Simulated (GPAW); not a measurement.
A run of GPAW 26.7.0 is set up as follows.

run.py

```python
from ase import Atoms
from ase.calculators.mixing import SumCalculator
from ase.filters import FrechetCellFilter
from ase.io import write
from ase.optimize import BFGS
from dftd3.ase import DFTD3
from gpaw import GPAW, PW, setup_paths

setup_paths.insert(0, '.')

atoms = Atoms(['Hf', 'Hf'],
              cell=[[3.1967, 0.0, 0.0],
                    [-1.59835, 2.7684234083, 0.0],
                    [0.0, 0.0, 5.0578]],
              scaled_positions=[[0.6666666667, 0.3333333333, 0.75],
                                [0.3333333333, 0.6666666667, 0.25]],
              pbc=True)

calc = GPAW(mode=PW(600),
            xc='PBEsol',
            kpts={'size': (8, 8, 5), 'gamma': True},
            occupations={'name': 'fermi-dirac', 'width': 0.05},
            nbands=24,
            convergence={'density': 1e-05, 'forces': 0.0001},
            maxiter=150,
            txt='gpaw.txt')
atoms.calc = SumCalculator([calc, DFTD3(method='pbesol', damping='d3zero')])
opt = BFGS(FrechetCellFilter(atoms), trajectory='relax.traj', logfile='-')
done = opt.run(fmax=0.02, steps=60)
calc.write('gs.gpw')
write('result.traj', atoms)
print('Converged:', done)
print('Cell:', atoms.cell.cellpar().round(4))
print('Volume:', round(atoms.get_volume(), 4))
print(atoms.get_scaled_positions().round(5))
```

Potentials or basis: PAW data sets generated in the run's folder for this functional, pw.

Command:

```sh
$ gpaw-setup -f PBEsol Hf
$ OMP_NUM_THREADS=1 python run.py
```

Question: What does it give for the relaxed cell?

Answer: a = 3.136 Å, b = 3.136 Å, c = 4.964 Å, α = 90.00°, β = 90.00°, γ = 120.00°.

Question: Predict the dispersion energy per atom.

Answer: -0.341 eV.

Question: Estimate the relaxed volume.

Answer: 21.14 Å³/atom.

Question: Predict the space group after relaxing (to 0.05 Å).

Answer: P6_3/mmc (No. 194).

The path:
| step | energy change (eV) | largest force (eV/Å) | pressure (GPa) | volume (Å³) |
| --- | --- | --- | --- | --- |
| 1 | 0.0000 | 0.0000 | -6.20 | 44.76 |
| 2 | -0.0267 | 0.0000 | -4.33 | 43.94 |
| 3 | -0.0491 | 0.0000 | 0.20 | 42.20 |
| 4 | -0.0492 | 0.0000 | -0.01 | 42.27 |
| 5 | -0.0492 | 0.0000 | -0.04 | 42.28 |

Caveat: the real-space grid changes only in steps as the cell moves; pairwise dispersion overbinds metals, which lowers pressure and volume. Spin-orbit coupling is left out, which matters for the levels of Hf.

Run time: the PBEsol+D3 cell relaxation behind this (2 atoms in its input) needed 1.8 min of wall time on one thread of Arm Neoverse V1. The host was shared with other jobs, which can slow a run.
